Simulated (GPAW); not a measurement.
The system is RbAu.

```
CELL_PARAMETERS angstrom
4.09800 0.00000 0.00000
0.00000 4.09800 0.00000
0.00000 0.00000 4.09800
ATOMIC_POSITIONS crystal
Au 0.00000 0.00000 0.00000
Rb 0.50000 0.50000 0.50000
```

Base run:

```yaml
Program: GPAW 26.7.0
Functional: PBEsol
Potentials_or_basis: PAW data sets generated in the run's folder for this functional
Cutoff: 600 eV
Basis: pw
k_mesh: 7 × 7 × 7
Occupations: fermi-dirac, width 0.05 eV
Spin: no spin polarisation
```

Its results: pressure -0.7 GPa.

Question: The run is repeated on the same cell with these changes: hubbard terms from none to Au d U = 6 eV. What comes out?

Answer: Pressure -0.3 GPa.

Caveats: with these Cu and Au data sets, volumes or pressures lay over 1.5 % or 2 GPa off other programs in two to four cells of ten; U without spin polarisation on a metal has little footing (some runs); the U is typed as a test and isn't derived for this compound (some runs).

Wall-clock times with 2 atoms in the input: PBEsol+U band structure, 1.8 min; PBEsol band structure, 1.8 min. They ran on one thread of Intel Xeon at 2.5 GHz (Skylake/Cascade Lake). This isn't a like-for-like benchmark. The hosts were shared with other jobs, which can slow a run.
